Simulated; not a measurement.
Input and command of a calculation (plane waves; scalar-relativistic PAW potentials unless the input names others):

```yaml
crystal:
  lattice:
    - [0.7491830582, 3.490096686, 3.490096686]
    - [3.490096686, 0.7491830582, 3.490096686]
    - [3.490096686, 3.490096686, 0.7491830582]
  atoms:
    - { symbol: In, position: [0.0, 0.0, 0.0] }
    - { symbol: Sb, position: [0.5, 0.5, 0.5] }
basis:
  ecutwfc: 420
kpoints:
  mp_grid: { grid: [16, 16, 16] }
hamiltonian:
  xc: pbesol
scf:
  occupations: { method: gaussian, width: 0.15 }
  convergence: { dr2_threshold: 1.0e-16 }
  max_iter: 100
output:
  forces: true
  eigenvalues: true
  stress: true
```

```bash
dft run input.yaml --threads 1 --pin off --max-ram 2560MiB --backend cpu --events-out ev --progress --plain --runs-dir out
```

Abridged log:
```
Basis set: ecut = 420 eV, 1167 PW (Γ), exchange–correlation on 72×72×72 points (8 copies of the dense FFT grid, shifted against one another)
Bands: 18, of which v1, the nominal top of the filled ones, is band 14 counted from 1 (13 counted from 0)
Symmetry: 12 space group operations
k-points: 417 of 4096
SCF iter   1: F=—  HF=-11933.199689 eV  |F-HF|=—  |Δ(HF+E_count)|=         —  Δρ=2.92e-3  dr2=5.16e-3  ethr=1.77e-3  ⟨swp⟩=5.5  Hψ=36766  notcnv=0
SCF iter   2: F=—  HF=-11933.196192 eV  |F-HF|=—  |Δ(HF+E_count)|=   3.50e-3  Δρ=1.79e-3  dr2=2.14e-3  ethr=1.84e-5  ⟨swp⟩=2.4  Hψ=13476  notcnv=0
SCF iter   3: F=—  HF=-11933.195490 eV  |F-HF|=—  |Δ(HF+E_count)|=   7.02e-4  Δρ=6.93e-4  dr2=2.21e-4  ethr=7.65e-6  ⟨swp⟩=2.0  Hψ=13258  notcnv=0  defer=1
SCF iter   4: F=—  HF=-11933.195375 eV  |F-HF|=—  |Δ(HF+E_count)|=   1.15e-4  Δρ=2.02e-4  dr2=6.12e-5  ethr=7.91e-7  ⟨swp⟩=2.0  Hψ=13188  notcnv=0
SCF iter   5: F=—  HF=-11933.195360 eV  |F-HF|=—  |Δ(HF+E_count)|=   1.45e-5  Δρ=7.54e-5  dr2=7.63e-6  ethr=2.18e-7  ⟨swp⟩=2.0  Hψ=8322  notcnv=0
SCF iter   6: F=—  HF=-11933.195359 eV  |F-HF|=—  |Δ(HF+E_count)|=   1.33e-6  Δρ=1.59e-5  dr2=2.44e-7  ethr=2.72e-8  ⟨swp⟩=2.0  Hψ=9075  notcnv=0
SCF iter   7: F=—  HF=-11933.195359 eV  |F-HF|=—  |Δ(HF+E_count)|=   6.36e-8  Δρ=2.46e-6  dr2=4.46e-9  ethr=8.72e-10  ⟨swp⟩=2.9  Hψ=11408  notcnv=0
SCF iter   8: F=—  HF=-11933.195359 eV  |F-HF|=—  |Δ(HF+E_count)|=   1.18e-9  Δρ=1.15e-6  dr2=5.14e-10  ethr=1.59e-11  ⟨swp⟩=2.1  Hψ=13160  notcnv=0
SCF iter   9: F=—  HF=-11933.195359 eV  |F-HF|=—  |Δ(HF+E_count)|=  2.26e-10  Δρ=1.12e-7  dr2=7.16e-12  ethr=1.84e-12  ⟨swp⟩=2.0  Hψ=13233  notcnv=0
SCF iter  10: F=—  HF=-11933.195359 eV  |F-HF|=—  |Δ(HF+E_count)|=  3.64e-12  Δρ=1.76e-8  dr2=2.42e-13  ethr=2.56e-14 (applied; sched 1.00e-12)  ⟨swp⟩=2.0  Hψ=13318  notcnv=0  defer=55
SCF iter  11: F=—  HF=-11933.195359 eV  |F-HF|=—  |Δ(HF+E_count)|=    0.00e0  Δρ=4.01e-9  dr2=1.39e-14  ethr=8.63e-16 (applied; sched 1.00e-12)  ⟨swp⟩=2.0  Hψ=11198  notcnv=0  defer=66
SCF iter  12: F=—  HF=-11933.195359 eV  |F-HF|=—  |Δ(HF+E_count)|=    0.00e0  Δρ=8.85e-10  dr2=5.87e-16  ethr=4.97e-17 (applied; sched 1.00e-12)  ⟨swp⟩=2.3  Hψ=10182  notcnv=0  defer=66
SCF iter  13: F=-11933.195359 eV  HF=-11933.195359 eV  |F-HF|=3.64e-12  |Δ(HF+E_count)|=  1.82e-12  Δρ=1.98e-10  dr2=2.00e-17  ethr=1.00e-12  ⟨swp⟩=3.5  Hψ=16749  notcnv=0
SCF 1 converged in 13 iterations: F = -11933.195359 eV  dr2 = 2.00e-17
SCF converged after 13 iterations
Free energy (F): -11933.195359 eV
Harris-Foulkes:  -11933.195359 eV  (|F-HF|=3.64e-12)
Internal energy: -11933.179285 eV  (E = F + TS)
E sigma→0 (E₀):  -11933.187322 eV
Entropy (-TS):   -0.016074 eV (-8.037 meV/atom)
Fermi energy:    9.392140 eV
--- Forces (eV/Å), atoms counted from 1 ---
  atom   1  In     0.00000000     0.00000000     0.00000000
  atom   2  Sb     0.00000000     0.00000000     0.00000000
--- Stress (GPa, compression-positive) ---
       -2.811346      -1.434637      -1.434637
       -1.434637      -2.811346      -1.434637
       -1.434637      -1.434637      -2.811346
  P = ⅓ Tr σ = -2.8113 GPa (-28.113 kbar)
```

One setting here is needlessly strict: a threshold far tighter than needed (scf.convergence.dr2_threshold: not typed → 1e-16). It leaves the result as it was and can only cost iterations: the run converged in 13 SCF iterations (reference: 7) with an energy at zero smearing within 0.01 meV/atom of the reference's, pressure -2.81 GPa, largest force 0.000 eV/Å, no gap on the mesh. A reference run from the same start on usual settings converged with pressure -2.81 GPa, largest force 0.000 eV/Å, no gap on the mesh.

Time: 29 s on 1 thread of Intel(R) Xeon(R) Platinum 8259CL CPU @ 2.50GHz (Skylake/Cascade Lake), on a shared host, peak memory 0.69 GiB.